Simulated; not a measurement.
Crystal: BiBrO.

```
CELL_PARAMETERS angstrom
3.91600 0.00000 0.00000
0.00000 3.91600 0.00000
0.00000 0.00000 8.07700
ATOMIC_POSITIONS crystal
Bi 0.50000 0.00000 0.84600
Bi 0.00000 0.50000 0.15400
Br 0.50000 0.00000 0.34700
Br 0.00000 0.50000 0.65300
O 0.50000 0.50000 0.00000
O 0.00000 0.00000 0.00000
```

Base run:

```yaml
Program: an electronic-structure code
Functional: LDA
Potentials_or_basis: built-in PAW
Cutoff: "420 eV (not typed: the program's choice for these potentials)"
k_mesh: 5 × 5 × 3
Occupations: fermi-dirac, width 0.05 eV
Spin: spin-orbit coupling, no magnetisation
```

Its results: band gap on the k mesh 1.73 eV, indirect (least direct gap 1.95 eV); pressure -2.2 GPa; largest force 0.188 eV/Å.

Question: The run is repeated on the same cell with these changes: functional from LDA to PBE. What comes out?

Answer: Band gap on the k mesh 1.87 eV, indirect (least direct gap 2.10 eV); pressure 4.3 GPa; largest force 0.532 eV/Å.

PBE binds less tightly than LDA, so the same cell stands under more pressure.

Caveats: the PAW data sets come from PBE, with cores solved anew for the run's functional, which leaves a small shift of forces and pressure (some runs).

Wall time of the runs with 6 atoms in the input: LDA band structure with spin-orbit coupling, 3.8 min; PBE band structure with spin-orbit coupling, 3.9 min. They ran on 2 threads of Arm Neoverse V1. Each time covers all that its run computed. The hosts were shared, so the times are rough. The program was a development build.
